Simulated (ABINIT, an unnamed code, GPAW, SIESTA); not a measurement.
TiTeSe: 4 runs at one level of theory

```
Te Se Ti
1.0
     3.68513    0.00000    0.00000
    -1.84256    3.19141    0.00000
     0.00000    0.00000    6.63475
Te Se Ti
1 1 1
Cartesian
  1.8613 1.0821 1.6462
  0.0069 2.0533 5.0594
  0.0641 -0.0014 6.5181
```

The cell comes from a database or a generator and needn't be the stable form of this composition.

Atoms were shifted at random by some hundredths of an Å from the given cell, which wasn't relaxed again for these runs.

Alike in all runs: task single point; functional PBEsol; k mesh 8 × 8 × 4; occupations fermi-dirac, width 0.05 eV; no spin polarisation; no spin-orbit coupling. A missing gap at this level doesn't show that the real crystal is a metal. Pressure is positive in compression and, in plane waves, holds the error of the finite cutoff.

| program and potentials | plane-wave cutoff (eV) | notes | band gap (eV) | pressure (GPa) | largest force (eV/Å) | energy over the undisturbed cell (meV/atom) |
| --- | --- | --- | --- | --- | --- | --- |
| GPAW, PAW data sets generated for this functional | 600 | 8 valence electrons an atom on average | ? | ? | ? | ? |
| SIESTA, files PseudoDojo sr-pbesol-0.4.1-standard, DZP (energy shift 0.003 Ry; two zetas on semicore shells) | - | atomic basis; 14.67 valence electrons an atom on average | no gap | -1.65 | 0.697 | 11.91 |
| ABINIT, PseudoDojo NC SR PBEsol v0.4.1 standard | 1170 | 14.67 valence electrons an atom on average | no gap | -2.82 | 0.780 | - |
| unnamed code, all-electron LAPW, scalar-relativistic | - | - | no gap | -2.87 | 0.768 | - |

Task: Estimate from the other rows what the run with GPAW, PAW data sets generated for this functional gave.

Result: No band gap; pressure -3.04 GPa; largest force 0.737 eV/Å; energy over the undisturbed cell 14.19 meV/atom. The other rows, which needn't bracket it: pressure -2.87 to -1.65; largest force 0.697 to 0.780; energy over the undisturbed cell 11.91.

Wall-clock times with 3 atoms in the input: PBEsol single point in the unnamed code, 62 s on 2 threads. The hosts were shared, and the unnamed code was a development build.
